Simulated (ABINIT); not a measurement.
HgPd (Potarite), 2 atoms in the cell. The typed cell holds 2 atoms: a = 3.026 Å, b = 3.026 Å, c = 3.702 Å, α = 90.00°, β = 90.00°, γ = 90.00°.  The cell isn't the ideal one: atoms moved at random, drawn with an rms of 0.05 Å.

```yaml
Program: ABINIT 10.8.3 (patched build)
Task: single point
Functional: PBE
Potentials_or_basis: JTH PAW PBE v2.0
Cutoff: 599 eV
k_mesh: 9 × 9 × 7
Occupations: fermi-dirac, width 0.05 eV
Spin: no spin polarisation
Fine-grid_cutoff: 1197.3 eV
Exchange_and_correlation_inside_the_PAW_spheres: full angular mesh (pawxcdev 0, this build's default; the released program takes 1)
```

Potentials or basis: JTH PAW PBE v2.0.

The run is started by

```console
$ abinit run.abi > log 2>&1
```

Hardware: 1 thread of Arm Neoverse V1, on a shared host.

Estimate the wall time of this run.

Wall time 5.5 min on 1 thread of Arm Neoverse V1, with other jobs on the host, peak memory 0.29 GiB. Counts: scf iterations 22, mpi ranks 1, k points 284, bands 19, plane waves 1142.
